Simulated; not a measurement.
ScCd (Pm-3m) as a metal

```
CELL_PARAMETERS angstrom
3.48532 0.00000 0.00000
0.00000 3.48532 0.00000
0.00000 0.00000 3.48532
ATOMIC_POSITIONS crystal
Sc 0.50000 0.50000 0.50000
Cd 0.00000 0.00000 0.00000
```

The conventional cell has a = 3.485 Å, b = 3.485 Å, c = 3.485 Å, α = 90.00°, β = 90.00°, γ = 90.00°. Around Sc (atom 1) lie 8 Cd at 3.02 Å. Cd (atom 2) has 8 Sc at 3.02 Å as nearest neighbours.

Unless marked otherwise, the numbers come from PBEsol, all-electron LAPW, scalar-relativistic. k mesh 10×10×10, fine mesh 16×16×16, Fermi-Dirac smearing of 0.100 eV, basis error target 1 meV/atom. The cell was relaxed by PAW under this functional. The structure is one entry of a database and needn't be the stable phase.

Levels and slopes are solved on a 16×16×16 mesh, and each state is taken as quadratic over its cell.

What is the density of states at the Fermi level, and which bare Sommerfeld coefficient follows?

N(E_F) = 0.967 states/eV/atom (both spins), so γ = (π²/3) k_B² N(E_F) = 2.28 mJ/(mol-atom K²) without electron-phonon or spin-fluctuation enhancement.

What Drude plasma energy and σ/τ do the band velocities give?

(ħω_p,α)² = (e²/ε₀VN_k) Σ_nkσ (∂E/∂k_α)² δ(E − E_F) gives ħω_p = (4.22, 4.22, 4.22) eV along x, y, z, and σ/τ = ε₀ω_p² = 3.64×10²⁰ Ω⁻¹m⁻¹s⁻¹ along x. Weighted by the density of states, the mean Fermi speed is 0.357×10⁶ m/s; the surface has an area of 13.3 Å⁻² for each spin direction.

Which bands cross the Fermi level, and what do they carry?

```tsv
band	filled part	N (states/eV/cell)	speed (10⁶ m/s)	5th to 95th percentile	area (Å⁻²)	filling
1	0.97	0.485	0.23	0.10 to 0.36	2.15	nearly full
2	0.53	1.45	0.4	0.16 to 0.59	11.2	partly filled
```

Map the plane k₃ = 0 of the mesh: how many bands lie under the Fermi level at each point, counted from the least on the plane?

k₁ runs to the right and k₂ upwards, each from −½ to ½ with 0 in the middle (the axes needn't be at right angles):
```
2222111111111222
2222111111111222
2222211111112222
1112211111112211
1111121111121111
1111110000011111
1111110000011111
1111110000011111
1111110000011111
1111110000011111
1111121111121111
1112211111112211
2222211111112222
2222111111111222
2222111111111222
2222111111111222
```

On PAW files the program sums the optical response inside the mesh cells, interband lines and its own Drude term. Where does ε₁ rise through zero (a sharp plasmon if ε₂ is small there), and how much light is reflected?

| Item | Value |
| --- | --- |
| Fine mesh | 16, 16, 16 |
| Window top | 20 eV |
| Line width | 0.25 eV |
| Drude damping | 0.05 eV |
| ε₁ rises through zero at x | 0.84, 2.83, 11.74 eV |
| ε₂ there x | 14.87, 9.38, 0.35 |
| Plasma energy (x, y, z) | 4.28, 4.28, 4.28 eV |
| Reflectivity at 1 eV, x-polarised | 0.4948 |
| Reflectivity at 2 eV, x-polarised | 0.4868 |
| Reflectivity at 3 eV, x-polarised | 0.3792 |

The plasma energy here is the program's own sum at the run's smearing; it differs from the value above by up to 1 %, through mesh and smearing.

What does PAW give for the same cell?

N(E_F) = 0.966 states/eV/atom and ħω_p,x = 4.22 eV.

Known limits: filled d bands lie too high at this level, so their transitions start too early; these sums move with the mesh, by several per cent and more for small sheets; frozen-core PAW files fitted under PBE, their cores solved anew for the functional of the run.

Timing: of two timed runs behind this (PBEsol band structure; inputs of 2 atoms), the shorter took 66 s of wall time and the longer 1.7 min, on one thread of AMD EPYC 7B13 (Zen 3). Launch command: `dft run input.yaml --threads 1 --pin off --max-ram 3072MiB --backend cpu --events-out ev --progress --plain --runs-dir out`. The hosts were shared, and the program was a development build.
